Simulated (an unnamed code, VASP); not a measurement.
H in VASP and in the unnamed code

POSCAR

```
H
1.0
   -1.6915344700      1.6915344700      2.0584739900
    1.6915344700     -1.6915344700      2.0584739900
    1.6915344700      1.6915344700     -2.0584739900
H
2
Direct
    0.9098622900      0.9098622900      0.0000000000
    0.0901377100      0.0901377100      0.0000000000
```

The input INCAR.step1:

```
SYSTEM = H
PREC = Accurate
ENCUT = 600
ISMEAR = 0
SIGMA = 0.02
LREAL = .False.
LASPH = .True.
NELM = 100
GGA = PE
ALGO = Normal
EDIFF = 1E-4
LWAVE = .True.
LCHARG = .False.
```

The input INCAR.step2:

```
SYSTEM = H
PREC = Accurate
ENCUT = 600
EDIFF = 1E-7
ISMEAR = 0
SIGMA = 0.02
LREAL = .False.
LASPH = .True.
NELM = 100
ALGO = Normal
ISIF = 3
LWAVE = .False.
LCHARG = .False.
METAGGA = R2SCAN
LMIXTAU = .True.
IBRION = 2
NSW = 100
EDIFFG = -0.005
ISTART = 1
```

Contents of KPOINTS:

```
Automatic mesh
0
Gamma
  10 10 10
  0 0 0
```

Input for the unnamed code:

```yaml
crystal:
  lattice:
    - [-1.69153447, 1.69153447, 2.05847399]
    - [1.69153447, -1.69153447, 2.05847399]
    - [1.69153447, 1.69153447, -2.05847399]
  atoms:
    - { symbol: H, position: [0.90986229, 0.90986229, 0.0] }
    - { symbol: H, position: [0.09013771, 0.09013771, 0.0] }
basis:
  ecutwfc: 500
kpoints:
  mp_grid: { grid: [10, 10, 10] }
hamiltonian:
  xc: r2scan
scf:
  occupations: { method: gaussian, width: 0.02 }
output:
  forces: true
  stress: true
  eigenvalues: true
relax:
  adjacent_minimum: "off"
  f_tol: 0.005
  max_steps: 80
  cell: { stress_tol: 0.05 }
```

Alike in both runs: task relaxation of cell and atoms; functional r2SCAN; k mesh 10 × 10 × 10; occupations gaussian, width 0.02 eV; no spin polarisation.

```csv
,VASP,unnamed code
version,VASP 6.6.1,unnamed code
potentials or method,"VASP PAW PBE potentials, release 64 (H)","scalar-relativistic, plane waves, PAW"
plane-wave cutoff (eV),600,500
valence electrons in the cell,2,2
```

```csv
,VASP,unnamed code,unnamed code less VASP
"gap on the k mesh at the Fermi level, each at its own relaxed structure (eV)",9.90,10.29,+0.392
relaxed volume (Å³/atom),13.04,15.59,+2.544
relaxed cell length with the largest relative difference (Å),3.267,3.484,+0.2171
energy change over the relaxation (meV/atom),-1,-2,-1.6
```

One of these differences is far larger than is usual between the two programs; its cause wasn't traced.

Caveats: the PAW data sets were made with another functional, which shifts forces and pressure a little (VASP). r2SCAN opens gaps a little over a GGA but as a rule still falls short of measured ones. A k mesh can miss the band edges.

Time and hardware:

|  | VASP | unnamed code |
| --- | --- | --- |
| wall time | not given | 35 s |
| run on | 1 core | 1 thread |
| processor | AMD EPYC 9R45 (Zen 5) | Arm Neoverse V1 |
| launch command | `mpirun -np 1 vasp_std > vasp.out` | `dft run input.yaml --threads 1 --pin off --max-ram 2560MiB --backend cpu --events-out ev --progress --plain --runs-dir out` |

Each run was timed once on a shared host, so it is rough. The unnamed code's time covers its whole relaxation, of 15 steps. The unnamed code was a development build. These times show the scale of the cost.
